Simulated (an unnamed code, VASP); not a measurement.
# VH2 in VASP and in the unnamed code

File run.py:

```python
from ase import Atoms
from ase.calculators.vasp import Vasp
from ase.filters import UnitCellFilter
from ase.optimize import FIRE

atoms = Atoms(
    ['V', 'H', 'H'],
    cell=[[0.0, 2.1355, 2.1355], [2.1355, 0.0, 2.1355], [2.1355, 2.1355, 0.0]],
    scaled_positions=[[0.0, 0.0, 0.0], [0.75, 0.75, 0.75], [0.25, 0.25, 0.25]],
    pbc=True,
)
atoms.set_initial_magnetic_moments([2.0, 0.0, 0.0])
calc = Vasp(
    directory='calc',
    xc='lda',
    pp='LDA',
    setups='recommended',
    prec='Accurate',
    encut=600,
    ediff=1e-07,
    ismear=-5,
    sigma=0.05,
    lreal=False,
    lasph=True,
    nelm=100,
    algo='Normal',
    isif=2,
    lwave=False,
    lcharg=False,
    ispin=2,
    lorbit=11,
    lmaxmix=4,
    ldautype=2,
    ldauprint=1,
    ldau_luj={'V': {'L': 2, 'U': 4, 'J': 0}},
    kpts=[11, 11, 11],
    gamma=True,
)
atoms.calc = calc
opt = FIRE(UnitCellFilter(atoms), trajectory='relax.traj')
converged = opt.run(fmax=0.01, steps=40)
print('converged:', converged)

print('energy (eV):', atoms.get_potential_energy())
print('free energy (eV):', atoms.get_potential_energy(force_consistent=True))
print('forces (eV/A):')
print(atoms.get_forces())
print('stress (eV/A^3, Voigt):', atoms.get_stress())
print('Fermi level (eV):', calc.get_fermi_level())
print('moment (muB):', atoms.get_magnetic_moment())
print('site moments (muB):', atoms.get_magnetic_moments())
print('cell (A, degrees):', atoms.cell.cellpar())
print('volume (A^3):', atoms.get_volume())
print('scaled positions:')
print(atoms.get_scaled_positions())
```

input.yaml

```yaml
crystal:
  lattice:
    - [0.0, 2.1355, 2.1355]
    - [2.1355, 0.0, 2.1355]
    - [2.1355, 2.1355, 0.0]
  atoms:
    - { symbol: V, position: [0.0, 0.0, 0.0], spin: 2.0 }
    - { symbol: H, position: [0.75, 0.75, 0.75] }
    - { symbol: H, position: [0.25, 0.25, 0.25] }
hamiltonian:
  xc: lda
  pseudopotentials: { kind: paw }
  hubbard: { sites: [{ species: V, l: d, u_eff: 4.0 }] }
magnetization:
  spin_polarized: true
kpoints:
  mp_grid: { grid: [11, 11, 11] }
scf:
  occupations: { method: tetrahedron }
output:
  forces: true
  stress: true
  write_density: true
  write_potential: true
  elf: true
  volumetric_format: npy
relax:
  f_tol: 0.01
  max_steps: 40
  cell: { stress_tol: 0.05 }
```

Alike in both runs: task relaxation of cell and atoms; functional LDA; k mesh 11 × 11 × 11; occupations tetrahedron; collinear spin, ferromagnetic start; Hubbard terms V d U = 4 eV.

|  | VASP | unnamed code |
| --- | --- | --- |
| version | VASP 6.6.1 | unnamed code |
| potentials or method | VASP PAW LDA potentials, release 64 (V_sv, H) | unnamed-code PAW |
| plane-wave cutoff (eV) | 600 | 420 |
| valence electrons in the cell | 15 | 15 |

The unnamed code gave:

| Quantity | Value |
| --- | --- |
| gap on the k mesh at the Fermi level, each at its own relaxed structure (eV) | none |
| net moment per atom (μB) | 0.96 |
| size of the moment on the site where the two differ most (μB) | 2.01 |
| relaxed volume (Å³/atom) | 7.63 |
| relaxed cell length with the largest relative difference (Å) | 3.205 |
| energy change over the relaxation (meV/atom) | -20 |

Q: What did VASP give for the same quantities?

A: gap on the k mesh at the Fermi level, each at its own relaxed structure (eV): none; net moment per atom (μB): 0.55; size of the moment on the site where the two differ most (μB): 1.63; relaxed volume (Å³/atom): 6.73; relaxed cell length with the largest relative difference (Å): 3.056; energy change over the relaxation (meV/atom): -4.

The net moments differ so much that the two runs ended in different magnetic states, which moves the other rows too. Site moments also hang on the region over which each program counts them. The programs project onto different local orbitals, so the same U acts differently. A gap of «none» marks a metal or a gap that the smearing closes.

Caveats: the U is typed as a test and isn't derived for this compound; tetrahedron occupations give inexact forces and stress in metals (VASP); the magnetic or orbital state may not be the lowest (unnamed code); the volume moved by over 15 % (unnamed code); the plane-wave basis is chosen anew once the cell has moved, so the energies of steps on either side of that aren't comparable (unnamed code); the volume moved by +18 % from the deposited cell, more than functionals usually miss (unnamed code); the PAW data sets come from PBE, with cores solved anew for the run's functional, which leaves a small shift of forces and pressure (unnamed code). The state reached can hang on the start; a lower one may exist.

Cost of the runs:

|  | VASP | unnamed code |
| --- | --- | --- |
| wall time | not given | 110 s |
| run on | 1 core | 2 threads |
| processor | Intel Xeon 6975P-C (Granite Rapids) | Arm Neoverse V2 |
| launch command | `python run.py` | `dft run input.yaml --threads 2 --pin off --max-ram 5632MiB --backend cpu --events-out ev --progress --plain --runs-dir out` |

Each time is that of a single run on a host shared with other jobs, which can slow it. The unnamed code's time covers its whole relaxation, of 25 steps. The unnamed code was a development build.
